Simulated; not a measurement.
# Ba2Bi3: competing structures

Computed with an electronic-structure code, DFT PBE, scalar-relativistic, plane waves, PAW. All cells share a 420 eV cutoff and Γ-centred k meshes spaced at most 0.3 Å⁻¹ (0.19 for metals, 2π included).

All energies are static (0 K, no zero-point motion). The comparison covers the computed candidates alone. The k mesh leaves about 4 meV/atom of noise in metals. Spin–orbit coupling is left out. No run is spin-polarised.

| # | started from | space group | atoms | V (Å³/atom) | ΔE (meV/atom) | gap on mesh (eV) |
| --- | --- | --- | --- | --- | --- | --- |
| 1 | database cell | Immm (No. 71) | 5 | 39.7 | 0 | 0.00 |
| 2 | A-type sesquioxide type, changed | P-3m1 (No. 164) | 5 | 46.3 | 140 | 0.00 |

The lowest structure: Space group Immm (No. 71), orthorhombic, a = 4.850 Å, b = 7.980 Å, c = 10.269 Å. Around Ba lie 8 Bi at 3.69–3.74 Å; around Bi on Wyckoff site a (1 atom of the primitive cell) lie 4 Bi at 3.38 Å and 4 Ba at 3.74 Å; around Bi on Wyckoff site h (2 atoms of the primitive cell) lie 3 Bi at 3.27–3.38 Å and 6 Ba at 3.69–3.72 Å. Its energy against the elements is -0.79 eV/atom. Energies over the elements count from the lowest elemental structures computed at the same level, with no empirical corrections.

```cif
data_structure
_symmetry_space_group_name_H-M 'Immm'
_symmetry_Int_Tables_number 71
_cell_length_a 4.8504
_cell_length_b 7.9800
_cell_length_c 10.2692
_cell_angle_alpha 90.000
_cell_angle_beta 90.000
_cell_angle_gamma 90.000
_cell_volume 397.48
loop_
_atom_site_label
_atom_site_type_symbol
_atom_site_symmetry_multiplicity
_atom_site_Wyckoff_symbol
_atom_site_fract_x
_atom_site_fract_y
_atom_site_fract_z
_atom_site_occupancy
Ba1 Ba 4 j 0.00000 0.50000 0.22299 1
Bi1 Bi 2 a 0.00000 0.00000 0.00000 1
Bi2 Bi 4 h 0.50000 0.70519 0.00000 1
```

The second: Space group P-3m1 (No. 164), trigonal, a = 5.117 Å, c = 10.204 Å. Ba has 3 Bi at 3.51 Å and 4 Bi at 3.77–3.97 Å; around Bi on Wyckoff site a (1 atom of the primitive cell) lie 6 Ba at 3.51 Å; Bi on Wyckoff site d (2 atoms of the primitive cell) has 3 Bi at 3.16 Å and 4 Ba at 3.77–3.97 Å.

Cost: 7 of the runs behind this took 3.5 s to 12 min of wall time each (median 53 s), on 1 to 4 threads of Arm Neoverse V1 or Intel Xeon at 2.5 GHz (Skylake/Cascade Lake), where recorded. Launch command of the longest: `dft run input.yaml --threads 1 --pin off --max-ram 2560MiB --backend cpu --events-out ev --progress --plain --runs-dir out`. Some hosts were shared with other jobs. The program was a development build.
